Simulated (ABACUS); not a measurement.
**InAs: equation of state with BP86**

InAs:

```
In As
1.0
     0.00000    3.01800    3.01800
     3.01800    0.00000    3.01800
     3.01800    3.01800    0.00000
In As
1 1
Direct
  0.00000 0.00000 0.00000
  0.75000 0.75000 0.75000
```

```json
{
  "Program": "ABACUS 3.10.1",
  "Task": "equation of state",
  "Functional": "BP86",
  "Potentials or basis": "PseudoDojo NC SR 0.5 PBE standard",
  "Cutoff": "1143 eV",
  "Density cutoff": "4572 eV",
  "Basis": "plane waves",
  "k mesh": "6 × 6 × 6",
  "Occupations": "fermi-dirac, width 0.05 eV",
  "Spin": "no spin polarisation",
  "Radial cutoff of the potentials (pseudo_rcut)": "10 bohr",
  "SCF threshold on the density": "1e-08",
  "Max SCF steps": "100",
  "Eigensolver": "dav",
  "Mixing": "broyden",
  "Mixing share": "0.7",
  "Symmetry key": "1",
  "Bands": "18"
}
```

```json
{"Equilibrium volume": "29.79 Å³/atom (rough: see the caveat)", "Bulk modulus": "48 GPa (rough)"}
```

Energy against volume, from the lowest point:
| volume (Å³/atom) | energy (meV/atom) |
| --- | --- |
| 25.840 | 100.63 |
| 26.939 | 47.40 |
| 28.039 | 15.17 |
| 29.138 | 0.00 |

All runs of the series together: 16 s on 4 threads of Intel(R) Xeon(R) 6975P-C (Granite Rapids), with other jobs on the host.

Caveat: the minimum lies near or beyond the end of the volumes run; the potentials were made for another functional, which shifts forces and pressure.
